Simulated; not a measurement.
CaClF: input, output and frames of a trajectory

All numbers below come from DFT PBE, scalar-relativistic, plane waves, PAW. Cutoff 420 eV, shifted (0.5, 0.5, 0.5 steps) 2×2×2 k-points, Fermi–Dirac smearing of 0.02 eV. The mesh is coarse. No spin polarisation.

18 atoms, starting at 1.00 times the perfect crystal's volume (space group P4/nmm, the cell as given, not relaxed at this level); constant energy, velocities drawn at 200 K, fixed cell; 31 steps of 2 fs. The run is short and not equilibrated.

Self-consistency was reached.

Command:
```bash
dft run input.yaml --threads 4 --pin off --max-ram 5120MiB --backend cpu --events-out ev --progress --plain --runs-dir out
```

Input:
```yaml
crystal:
  lattice:
    - [-3.894, 3.894, 0.0]
    - [0.0, 0.0, -6.818]
    - [-3.894, -7.788, 0.0]
  atoms:
    - { symbol: Ca, position: [0.0, 0.8038, 0.5] }
    - { symbol: Ca, position: [0.3333333333, 0.8038, 0.1666666667] }
    - { symbol: Ca, position: [0.6666666667, 0.8038, 0.8333333333] }
    - { symbol: Ca, position: [0.5, 0.1962, 0.5] }
    - { symbol: Ca, position: [0.8333333333, 0.1962, 0.1666666667] }
    - { symbol: Ca, position: [0.1666666667, 0.1962, 0.8333333333] }
    - { symbol: Cl, position: [0.0, 0.3568, 0.5] }
    - { symbol: Cl, position: [0.3333333333, 0.3568, 0.1666666667] }
    - { symbol: Cl, position: [0.6666666667, 0.3568, 0.8333333333] }
    - { symbol: Cl, position: [0.5, 0.6432, 0.5] }
    - { symbol: Cl, position: [0.8333333333, 0.6432, 0.1666666667] }
    - { symbol: Cl, position: [0.1666666667, 0.6432, 0.8333333333] }
    - { symbol: F, position: [0.3333333333, 0.0, 0.6666666667] }
    - { symbol: F, position: [0.6666666667, 0.0, 0.3333333333] }
    - { symbol: F, position: [0.0, 0.0, 0.0] }
    - { symbol: F, position: [0.1666666667, 0.0, 0.3333333333] }
    - { symbol: F, position: [0.5, 0.0, 0.0] }
    - { symbol: F, position: [0.8333333333, 0.0, 0.6666666667] }
basis:
  ecutwfc: 420
kpoints:
  mp_grid: { grid: [2, 2, 2], shift: [0.5, 0.5, 0.5] }
hamiltonian:
  xc: pbe
scf:
  occupations: { method: fermi_dirac, width: 0.02 }
  lower_state_search: "off"
  convergence: { dr2_threshold: 1.0e-07 }
output:
  forces: true
  stress: true
md:
  timestep: 2.0
  n_steps: 31
  ensemble: nve
  temperature: 200.0
  initial_velocities: maxwell_boltzmann
  seed: 53366
```

Output (its end):
```
...
SCF converged after 6 iterations
Free energy (F): -22268.258781 eV
Harris-Foulkes:  -22268.258781 eV  (|F-HF|=5.92e-9)
Internal energy: -22268.258781 eV  (E = F + TS)
E sigma→0 (E₀):  -22268.258781 eV
Fermi energy:    7.907029 eV
--- Per-component energies (eV) ---
  E_band       = -996.361602
  E_kinetic    = 3887.800599
  E_local      = -9753.633668  (includes V_loc(G=0)·N_el)
  E_nonlocal   = 990.860958
  E_hartree    = 3516.551940
  E_xc         = -1957.373003
  E_vxc        = -2389.362627  (∫ρ·V_xc dr)
  E_paw        = -10309.428845  (= ΣΔE_a)
  E_vpaw       = -765.144914  (= ΣTr[D̂ρ^β])
  E_aug_tail   = 0.012887  (compensation charges beyond the density's cutoff)
  E_ewald      = -8643.049648
  E_smearing   = -0.000000  (= −TS)
  E_closure    = -0.000000  (closes the sum)
  Σ components = -22268.258781   (vs F -22268.258781, Δ=0.00e0)
--- Forces (eV/Å), atoms counted from 1 ---
  atom   1  Ca     0.30022693     0.31985949    -0.23099807
  atom   2  Ca     0.15667068    -0.00298347     0.10545008
  atom   3  Ca    -0.17347626    -0.12166027     0.08414016
  atom   4  Ca    -0.05411154    -0.05802577     0.06414660
  atom   5  Ca     0.05256567     0.23862002    -0.28157164
  atom   6  Ca    -0.24345835     0.20931987     0.12143349
  atom   7  Cl     0.22165967     0.13133329    -0.38453611
  atom   8  Cl    -0.43143093    -0.11784973     0.37742030
  atom   9  Cl    -0.20281687    -0.08387893    -0.40299835
  atom  10  Cl    -0.13463454     0.20342155     0.09270162
  atom  11  Cl     0.24959715    -0.14539368     0.12080744
  atom  12  Cl    -0.03091714    -0.13186694    -0.14774307
  atom  13  F      0.20357924    -0.07379974     0.00668882
  atom  14  F     -0.03598708     0.03488741     0.03565699
  atom  15  F     -0.09284058     0.17686187    -0.00922365
  atom  16  F      0.00384647    -0.28341921     0.16898823
  atom  17  F      0.30102551    -0.28139922     0.22675443
  atom  18  F     -0.08963246    -0.01390295     0.05295375
  max |Σ_I F_I| component: 1.34e-4 eV/Å
--- Stress (GPa, compression-positive) ---
        1.840901       0.142765       0.109254
        0.142765       2.072128      -0.229414
        0.109254      -0.229414       1.926039
  P = ⅓ Tr σ = 1.9464 GPa (19.464 kbar)
--- MD trajectory: 31 steps, t = 0.0 → 62.0 fs ---
  final state: T = 73.4 K   F+E_penalty+E_count = -22268.25878088 eV   E_kin = 0.161199 eV
  conserved energy: peak-to-peak 5.901e-4 eV (3.278e-5 eV/atom) over 62.0 fs
```

Frames along the run (Å, eV/Å; dE is the potential energy from the first frame):

```xyz
18
Lattice="-3.894 3.894 0.000 0.000 0.000 -6.818 -3.894 -7.788 0.000" Properties=species:S:1:pos:R:3:forces:R:3 pbc="T T T" time_fs=0.00 dE_eV=0.0000 T_K=200
Ca   -1.947   -3.894   -5.480    0.000    0.000   -0.021
Ca   -1.947    0.000   -5.480    0.000    0.000   -0.021
Ca   -5.841   -3.894   -5.480    0.000    0.000   -0.021
Ca   -3.894   -1.947   -1.338    0.000    0.000    0.021
Ca   -3.894    1.947   -1.338    0.000    0.000    0.021
Ca   -3.894   -5.841   -1.338    0.000    0.000    0.021
Cl   -1.947   -3.894   -2.433    0.000    0.000   -0.019
Cl   -1.947    0.000   -2.433    0.000    0.000   -0.019
Cl   -5.841   -3.894   -2.433    0.000    0.000   -0.019
Cl   -3.894   -1.947   -4.385    0.000    0.000    0.019
Cl   -3.894    1.947   -4.385    0.000    0.000    0.019
Cl   -3.894   -5.841   -4.385    0.000    0.000    0.019
F    -3.894   -3.894    0.000    0.000    0.000    0.000
F    -3.894    0.000    0.000    0.000    0.000    0.000
F     0.000    0.000    0.000    0.000    0.000    0.000
F    -1.947   -1.947    0.000    0.000    0.000    0.000
F    -1.947    1.947    0.000    0.000    0.000    0.000
F    -5.841   -1.947    0.000    0.000    0.000    0.000
18
Lattice="-3.894 3.894 0.000 0.000 0.000 -6.818 -3.894 -7.788 0.000" Properties=species:S:1:pos:R:3:forces:R:3 pbc="T T T" time_fs=6.00 dE_eV=0.0255 T_K=188
Ca   -1.956   -3.911   -5.472   -0.011    0.077   -0.008
Ca   -1.949    0.003   -5.495   -0.036   -0.007    0.077
Ca   -5.836   -3.890   -5.486   -0.008   -0.012    0.013
Ca   -3.887   -1.944   -1.344   -0.051   -0.021    0.069
Ca   -3.896    1.933   -1.329   -0.002    0.099    0.020
Ca   -3.882   -5.859   -1.341   -0.042    0.130    0.034
Cl   -1.961   -3.903   -2.409    0.079    0.012   -0.103
Cl   -1.919    0.015   -2.463   -0.107   -0.045    0.125
Cl   -5.828   -3.887   -2.418   -0.056   -0.032   -0.035
Cl   -3.883   -1.960   -4.394   -0.041    0.059    0.101
Cl   -3.914    1.950   -4.398    0.061   -0.019    0.078
Cl   -3.892   -5.836   -4.386    0.012    0.022    0.060
F    -3.892   -3.880    0.014   -0.047   -0.070   -0.067
F    -3.913    0.022    0.015    0.095   -0.107   -0.110
F    -0.017    0.037    0.030    0.091   -0.231   -0.154
F    -1.967   -1.952   -0.006    0.076    0.108   -0.045
F    -1.942    1.944   -0.003   -0.087    0.070   -0.028
F    -5.850   -1.940    0.007    0.075   -0.036   -0.027
18
Lattice="-3.894 3.894 0.000 0.000 0.000 -6.818 -3.894 -7.788 0.000" Properties=species:S:1:pos:R:3:forces:R:3 pbc="T T T" time_fs=12.00 dE_eV=0.0921 T_K=158
Ca   -1.966   -3.928   -5.465   -0.013    0.154    0.006
Ca   -1.952    0.006   -5.509   -0.082   -0.016    0.177
Ca   -5.831   -3.887   -5.492   -0.020   -0.025    0.046
Ca   -3.881   -1.941   -1.350   -0.100   -0.046    0.100
Ca   -3.899    1.920   -1.321   -0.005    0.178   -0.003
Ca   -3.871   -5.877   -1.344   -0.086    0.245    0.034
Cl   -1.974   -3.912   -2.387    0.153    0.025   -0.183
Cl   -1.892    0.029   -2.493   -0.206   -0.086    0.258
Cl   -5.815   -3.881   -2.404   -0.105   -0.060   -0.054
Cl   -3.871   -1.972   -4.403   -0.079    0.117    0.175
Cl   -3.933    1.954   -4.409    0.119   -0.039    0.128
Cl   -3.890   -5.832   -4.387    0.024    0.044    0.094
F    -3.892   -3.867    0.027   -0.085   -0.128   -0.122
F    -3.930    0.042    0.029    0.176   -0.205   -0.195
F    -0.033    0.069    0.057    0.187   -0.416   -0.284
F    -1.985   -1.955   -0.012    0.148    0.202   -0.079
F    -1.939    1.942   -0.006   -0.160    0.127   -0.050
F    -5.858   -1.934    0.014    0.137   -0.072   -0.048
18
Lattice="-3.894 3.894 0.000 0.000 0.000 -6.818 -3.894 -7.788 0.000" Properties=species:S:1:pos:R:3:forces:R:3 pbc="T T T" time_fs=16.00 dE_eV=0.1492 T_K=132
Ca   -1.972   -3.938   -5.459   -0.008    0.203    0.012
Ca   -1.954    0.007   -5.517   -0.113   -0.021    0.238
Ca   -5.828   -3.885   -5.495   -0.030   -0.036    0.067
Ca   -3.878   -1.939   -1.353   -0.131   -0.062    0.112
Ca   -3.900    1.912   -1.315   -0.007    0.224   -0.028
Ca   -3.863   -5.887   -1.346   -0.116    0.308    0.030
Cl   -1.982   -3.918   -2.373    0.196    0.034   -0.233
Cl   -1.875    0.038   -2.511   -0.267   -0.110    0.337
Cl   -5.807   -3.877   -2.395   -0.133   -0.076   -0.071
Cl   -3.865   -1.980   -4.407   -0.103    0.153    0.217
Cl   -3.945    1.955   -4.416    0.155   -0.054    0.155
Cl   -3.889   -5.828   -4.387    0.031    0.057    0.109
F    -3.892   -3.860    0.035   -0.099   -0.159   -0.151
F    -3.940    0.053    0.035    0.216   -0.262   -0.234
F    -0.042    0.087    0.073    0.245   -0.507   -0.355
F    -1.996   -1.955   -0.017    0.191    0.249   -0.092
F    -1.939    1.942   -0.009   -0.193    0.151   -0.058
F    -5.862   -1.931    0.018    0.168   -0.093   -0.057
18
Lattice="-3.894 3.894 0.000 0.000 0.000 -6.818 -3.894 -7.788 0.000" Properties=species:S:1:pos:R:3:forces:R:3 pbc="T T T" time_fs=22.00 dE_eV=0.2352 T_K=93
Ca   -1.982   -3.952   -5.451    0.011    0.271    0.011
Ca   -1.958    0.010   -5.528   -0.147   -0.025    0.312
Ca   -5.824   -3.882   -5.500   -0.052   -0.053    0.094
Ca   -3.873   -1.937   -1.357   -0.170   -0.083    0.118
Ca   -3.903    1.902   -1.307   -0.010    0.286   -0.073
Ca   -3.853   -5.900   -1.349   -0.160    0.379    0.024
Cl   -1.992   -3.926   -2.355    0.251    0.049   -0.299
Cl   -1.852    0.051   -2.536   -0.348   -0.139    0.436
Cl   -5.796   -3.872   -2.382   -0.167   -0.094   -0.103
Cl   -3.855   -1.990   -4.412   -0.132    0.200    0.267
Cl   -3.962    1.958   -4.425    0.202   -0.079    0.185
Cl   -3.887   -5.823   -4.385    0.039    0.069    0.117
F    -3.894   -3.852    0.044   -0.100   -0.193   -0.179
F    -3.951    0.066    0.042    0.252   -0.331   -0.265
F    -0.051    0.106    0.091    0.306   -0.589   -0.430
F    -2.009   -1.952   -0.026    0.242    0.288   -0.095
F    -1.941    1.944   -0.014   -0.213    0.161   -0.057
F    -5.866   -1.927    0.023    0.196   -0.116   -0.063
18
Lattice="-3.894 3.894 0.000 0.000 0.000 -6.818 -3.894 -7.788 0.000" Properties=species:S:1:pos:R:3:forces:R:3 pbc="T T T" time_fs=28.00 dE_eV=0.3032 T_K=62
Ca   -1.991   -3.964   -5.443    0.044    0.326   -0.005
Ca   -1.963    0.012   -5.537   -0.153   -0.022    0.352
Ca   -5.820   -3.879   -5.504   -0.079   -0.071    0.116
Ca   -3.870   -1.936   -1.360   -0.200   -0.098    0.115
Ca   -3.905    1.895   -1.300   -0.011    0.341   -0.120
Ca   -3.845   -5.910   -1.351   -0.200    0.420    0.025
Cl   -1.999   -3.934   -2.339    0.291    0.063   -0.354
Cl   -1.832    0.062   -2.557   -0.414   -0.160    0.508
Cl   -5.787   -3.868   -2.370   -0.192   -0.106   -0.146
Cl   -3.847   -1.999   -4.414   -0.154    0.238    0.296
Cl   -3.977    1.959   -4.433    0.238   -0.106    0.203
Cl   -3.884   -5.816   -4.383    0.043    0.069    0.105
F    -3.898   -3.847    0.049   -0.072   -0.212   -0.190
F    -3.957    0.072    0.044    0.255   -0.374   -0.265
F    -0.055    0.114    0.101    0.322   -0.604   -0.465
F    -2.018   -1.943   -0.037    0.273    0.284   -0.081
F    -1.947    1.949   -0.020   -0.192    0.134   -0.037
F    -5.866   -1.925    0.027    0.200   -0.124   -0.058
18
Lattice="-3.894 3.894 0.000 0.000 0.000 -6.818 -3.894 -7.788 0.000" Properties=species:S:1:pos:R:3:forces:R:3 pbc="T T T" time_fs=34.00 dE_eV=0.3412 T_K=45
Ca   -2.000   -3.973   -5.435    0.087    0.366   -0.036
Ca   -1.970    0.014   -5.542   -0.125   -0.011    0.356
Ca   -5.816   -3.878   -5.507   -0.110   -0.088    0.131
Ca   -3.869   -1.936   -1.362   -0.215   -0.103    0.107
Ca   -3.908    1.890   -1.293   -0.010    0.385   -0.164
Ca   -3.838   -5.917   -1.353   -0.234    0.430    0.035
Cl   -2.004   -3.941   -2.326    0.315    0.079   -0.395
Cl   -1.817    0.072   -2.572   -0.462   -0.172    0.550
Cl   -5.779   -3.865   -2.360   -0.208   -0.111   -0.197
Cl   -3.840   -2.004   -4.414   -0.168    0.264    0.303
Cl   -3.990    1.960   -4.438    0.263   -0.133    0.209
Cl   -3.881   -5.809   -4.380    0.041    0.056    0.072
F    -3.903   -3.846    0.051   -0.019   -0.217   -0.183
F    -3.959    0.072    0.042    0.230   -0.385   -0.239
F    -0.053    0.111    0.102    0.286   -0.557   -0.457
F    -2.021   -1.929   -0.049    0.280    0.238   -0.052
F    -1.956    1.956   -0.027   -0.132    0.075    0.002
F    -5.862   -1.926    0.030    0.181   -0.115   -0.043
18
Lattice="-3.894 3.894 0.000 0.000 0.000 -6.818 -3.894 -7.788 0.000" Properties=species:S:1:pos:R:3:forces:R:3 pbc="T T T" time_fs=40.00 dE_eV=0.3494 T_K=41
Ca   -2.008   -3.978   -5.428    0.137    0.386   -0.078
Ca   -1.978    0.016   -5.544   -0.067    0.003    0.327
Ca   -5.814   -3.876   -5.509   -0.141   -0.103    0.137
Ca   -3.870   -1.936   -1.364   -0.213   -0.101    0.097
Ca   -3.910    1.889   -1.288   -0.008    0.411   -0.201
Ca   -3.833   -5.920   -1.355   -0.258    0.413    0.054
Cl   -2.006   -3.948   -2.318    0.323    0.094   -0.421
Cl   -1.806    0.080   -2.582   -0.491   -0.174    0.561
Cl   -5.774   -3.863   -2.351   -0.218   -0.110   -0.254
Cl   -3.835   -2.008   -4.410   -0.173    0.275    0.288
Cl   -4.000    1.959   -4.442    0.277   -0.157    0.204
Cl   -3.877   -5.802   -4.376    0.034    0.030    0.025
F    -3.908   -3.848    0.050    0.049   -0.208   -0.159
F    -3.957    0.065    0.034    0.183   -0.357   -0.194
F    -0.046    0.098    0.095    0.208   -0.455   -0.408
F    -2.020   -1.910   -0.062    0.260    0.157   -0.013
F    -1.968    1.965   -0.034   -0.042   -0.008    0.055
F    -5.855   -1.929    0.032    0.142   -0.094   -0.021
18
Lattice="-3.894 3.894 0.000 0.000 0.000 -6.818 -3.894 -7.788 0.000" Properties=species:S:1:pos:R:3:forces:R:3 pbc="T T T" time_fs=46.00 dE_eV=0.3365 T_K=47
Ca   -2.016   -3.981   -5.420    0.189    0.388   -0.125
Ca   -1.986    0.018   -5.544    0.004    0.013    0.275
Ca   -5.813   -3.876   -5.510   -0.167   -0.115    0.134
Ca   -3.872   -1.937   -1.364   -0.192   -0.092    0.089
Ca   -3.913    1.891   -1.285   -0.002    0.410   -0.229
Ca   -3.830   -5.919   -1.356   -0.271    0.374    0.077
Cl   -2.004   -3.953   -2.313    0.314    0.107   -0.431
Cl   -1.799    0.087   -2.587   -0.500   -0.167    0.542
Cl   -5.771   -3.862   -2.345   -0.221   -0.105   -0.310
Cl   -3.831   -2.008   -4.404   -0.170    0.273    0.253
Cl   -4.007    1.957   -4.443    0.280   -0.172    0.190
Cl   -3.874   -5.794   -4.372    0.021   -0.008   -0.029
F    -3.912   -3.855    0.046    0.117   -0.187   -0.122
F    -3.952    0.052    0.024    0.124   -0.290   -0.139
F    -0.035    0.077    0.081    0.110   -0.311   -0.327
F    -2.014   -1.889   -0.076    0.213    0.048    0.033
F    -1.981    1.974   -0.039    0.063   -0.100    0.114
F    -5.845   -1.933    0.034    0.086   -0.067    0.004
18
Lattice="-3.894 3.894 0.000 0.000 0.000 -6.818 -3.894 -7.788 0.000" Properties=species:S:1:pos:R:3:forces:R:3 pbc="T T T" time_fs=50.00 dE_eV=0.3220 T_K=54
Ca   -2.019   -3.980   -5.416    0.222    0.380   -0.156
Ca   -1.991    0.019   -5.542    0.052    0.017    0.234
Ca   -5.813   -3.877   -5.509   -0.178   -0.120    0.127
Ca   -3.875   -1.938   -1.364   -0.167   -0.083    0.084
Ca   -3.915    1.894   -1.283    0.006    0.391   -0.244
Ca   -3.830   -5.916   -1.357   -0.272    0.338    0.093
Cl   -2.002   -3.956   -2.312    0.300    0.116   -0.429
Cl   -1.798    0.090   -2.587   -0.495   -0.158    0.514
Cl   -5.770   -3.862   -2.342   -0.220   -0.100   -0.343
Cl   -3.830   -2.007   -4.398   -0.165    0.263    0.221
Cl   -4.011    1.955   -4.443    0.277   -0.176    0.176
Cl   -3.871   -5.789   -4.369    0.010   -0.038   -0.065
F    -3.914   -3.861    0.042    0.156   -0.166   -0.092
F    -3.947    0.040    0.015    0.081   -0.225   -0.098
F    -0.026    0.060    0.068    0.046   -0.198   -0.258
F    -2.008   -1.875   -0.084    0.170   -0.034    0.066
F    -1.988    1.979   -0.042    0.135   -0.159    0.151
F    -5.838   -1.937    0.035    0.042   -0.049    0.020
18
Lattice="-3.894 3.894 0.000 0.000 0.000 -6.818 -3.894 -7.788 0.000" Properties=species:S:1:pos:R:3:forces:R:3 pbc="T T T" time_fs=56.00 dE_eV=0.2987 T_K=64
Ca   -2.024   -3.977   -5.411    0.266    0.356   -0.198
Ca   -1.999    0.022   -5.538    0.114    0.013    0.168
Ca   -5.814   -3.878   -5.508   -0.183   -0.123    0.108
Ca   -3.880   -1.941   -1.363   -0.115   -0.070    0.075
Ca   -3.918    1.902   -1.284    0.025    0.332   -0.263
Ca   -3.831   -5.910   -1.357   -0.264    0.277    0.112
Cl   -1.995   -3.960   -2.315    0.267    0.125   -0.414
Cl   -1.800    0.094   -2.584   -0.471   -0.140    0.454
Cl   -5.770   -3.863   -2.341   -0.214   -0.092   -0.383
Cl   -3.829   -2.004   -4.388   -0.152    0.238    0.161
Cl   -4.014    1.950   -4.441    0.266   -0.169    0.150
Cl   -3.867   -5.782   -4.365   -0.010   -0.085   -0.112
F    -3.915   -3.873    0.035    0.194   -0.126   -0.042
F    -3.938    0.019    0.001    0.019   -0.103   -0.033
F    -0.013    0.031    0.045   -0.037   -0.012   -0.140
F    -1.996   -1.853   -0.096    0.091   -0.162    0.117
F    -1.998    1.984   -0.044    0.231   -0.234    0.199
F    -5.826   -1.943    0.037   -0.026   -0.027    0.041
18
Lattice="-3.894 3.894 0.000 0.000 0.000 -6.818 -3.894 -7.788 0.000" Properties=species:S:1:pos:R:3:forces:R:3 pbc="T T T" time_fs=62.00 dE_eV=0.2786 T_K=73
Ca   -2.025   -3.971   -5.408    0.300    0.320   -0.231
Ca   -2.006    0.024   -5.532    0.157   -0.003    0.105
Ca   -5.817   -3.881   -5.506   -0.173   -0.122    0.084
Ca   -3.886   -1.944   -1.362   -0.054   -0.058    0.064
Ca   -3.920    1.913   -1.286    0.053    0.239   -0.282
Ca   -3.834   -5.902   -1.356   -0.243    0.209    0.121
Cl   -1.986   -3.963   -2.321    0.222    0.131   -0.385
Cl   -1.806    0.096   -2.575   -0.431   -0.118    0.377
Cl   -5.773   -3.864   -2.344   -0.203   -0.084   -0.403
Cl   -3.830   -1.998   -4.376   -0.135    0.203    0.093
Cl   -4.014    1.943   -4.438    0.250   -0.145    0.121
Cl   -3.863   -5.775   -4.363   -0.031   -0.132   -0.148
F    -3.911   -3.888    0.027    0.204   -0.074    0.007
F    -3.929   -0.005   -0.014   -0.036    0.035    0.036
F     0.000    0.001    0.019   -0.093    0.177   -0.009
F    -1.983   -1.835   -0.106    0.004   -0.283    0.169
F    -2.003    1.984   -0.042    0.301   -0.281    0.227
F    -5.815   -1.950    0.040   -0.090   -0.014    0.053
```

Wall-clock times with 18 atoms in the input: PBE single point, 2.5 s; PBE dynamics run, 41 s. They ran on 4 threads (processor not recorded). The times give a sense of scale, and aren't a controlled comparison. The program was a development build.
